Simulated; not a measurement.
Wanted: the native input for a run.

| Quantity | Value |
| --- | --- |
| Task | band structure |
| Functional | LDA |
| Potentials or basis | all-electron LAPW, scalar-relativistic |
| Cutoff | 570 eV (chosen from the basis error) |
| Basis error allowed | 0.002 eV/atom |
| k mesh | 10 × 10 × 10 |
| Occupations | fermi-dirac, width 0.05 eV |
| Spin | no spin polarisation |

The system is LuC2.

```
Lu C
1.0
    -1.78296    1.78296    3.02895
     1.78296   -1.78296    3.02895
     1.78296    1.78296   -3.02895
Lu C
1 2
Direct
  0.00000 0.00000 0.00000
  0.39206 0.39206 0.00000
  0.60794 0.60794 0.00000
```

The cell comes from a database or a generator and needn't be the stable form of this composition.

One way to write it, as run:

input.yaml

```yaml
crystal:
  lattice:
    - [-1.782956, 1.782956, 3.02895]
    - [1.782956, -1.782956, 3.02895]
    - [1.782956, 1.782956, -3.02895]
  atoms:
    - { symbol: Lu, position: [0.0, 0.0, 0.0] }
    - { symbol: C, position: [0.392063, 0.392063, 0.0] }
    - { symbol: C, position: [0.607937, 0.607937, 0.0] }
kpoints:
  mp_grid: { grid: [10, 10, 10] }
  band_path:
    path:
      - [0.0, 0.0, 0.0]
      - [0.0, 0.0, 0.5]
      - [-0.1732475282, 0.1732475282, 0.5]
      - [-0.3366237641, 0.3366237641, 0.3366237641]
      - [0.0, 0.0, 0.0]
      - [0.5, 0.5, -0.5]
      - [0.3366237641, 0.6633762359, -0.3366237641]
      - [0.0, 0.5, 0.0]
    npoints: 6
scf:
  occupations: { method: fermi_dirac, width: 0.05 }
hamiltonian:
  xc: lda
  pseudopotentials: { kind: all_electron, lapw: { basis_error: 0.002 } }
output:
  forces: true
  stress: true
  eigenvalues: true
```

Potentials or basis: all-electron LAPW, scalar-relativistic.

Command:

```bash
$ dft run input.yaml --threads 2 --pin off --max-ram 8192MiB --backend cpu --events-out ev --progress --plain --runs-dir out
```

Results of the run:

```
Pressure                : -9.5 GPa
Largest force           : 0.427 eV/Å
Band gap along the path : none (metal or under the smearing width)
```

Caveat: spin-orbit coupling is left out, which moves the levels of the heavy elements.

Wall time 45 s on 2 threads of Intel(R) Xeon(R) Platinum 8375C CPU @ 2.90GHz (Ice Lake), on a shared host, peak memory 0.82 GiB.
